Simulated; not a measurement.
## P: the effect of target pressure

Crystal: P.

```
P
1.0
     1.64774   -5.46504    0.00000
     1.64774    5.46504    0.00000
     0.00000    0.00000    4.54364
P
4
Direct
  0.90414 0.09586 0.58882
  0.09586 0.90414 0.41118
  0.59586 0.40414 0.08882
  0.40414 0.59586 0.91118
```

Alike in all runs:

| Quantity | Value |
| --- | --- |
| Program | unnamed code |
| Task | relaxation of cell and atoms |
| Functional | PBE |
| Potentials or basis | built-in PAW |
| Cutoff | 420 eV (not typed: the program's choice for these potentials) |
| k mesh | 8 × 8 × 6 |
| Occupations | fermi-dirac, width 0.05 eV |
| Spin | no spin polarisation |

Each run relaxes the cell or the atoms first.

```tsv
target pressure	relaxed volume (Å³/atom)
0 GPa	21.25
2 GPa	?
5 GPa	16.87
10 GPa	15.26
20 GPa	13.64
30 GPa	12.21
```

What does the run with target pressure 2 GPa give?

Relaxed volume 18.73 Å³/atom.

Worked out: A parabola through the other rows of the relaxed volume, of slope -0.58 Å³/atom per GPa there, gives 19.40 Å³/atom, against the run's 18.73.

Caveats: the plane-wave basis is chosen anew once the cell has moved, so the energies of steps on either side of that aren't comparable; the volume moved by over 15 % (some runs).

Time and hardware: 6 timed runs behind this (PBE cell relaxation; inputs of 4 atoms) took 27 to 72 s of wall time each (median 40 s), on 2 threads of Arm Neoverse V1. Launch command: `dft run input.yaml --threads 2 --pin off --max-ram 5632MiB --backend cpu --events-out ev --progress --plain --runs-dir out`. The hosts were shared, so the times are rough. The program was a development build.
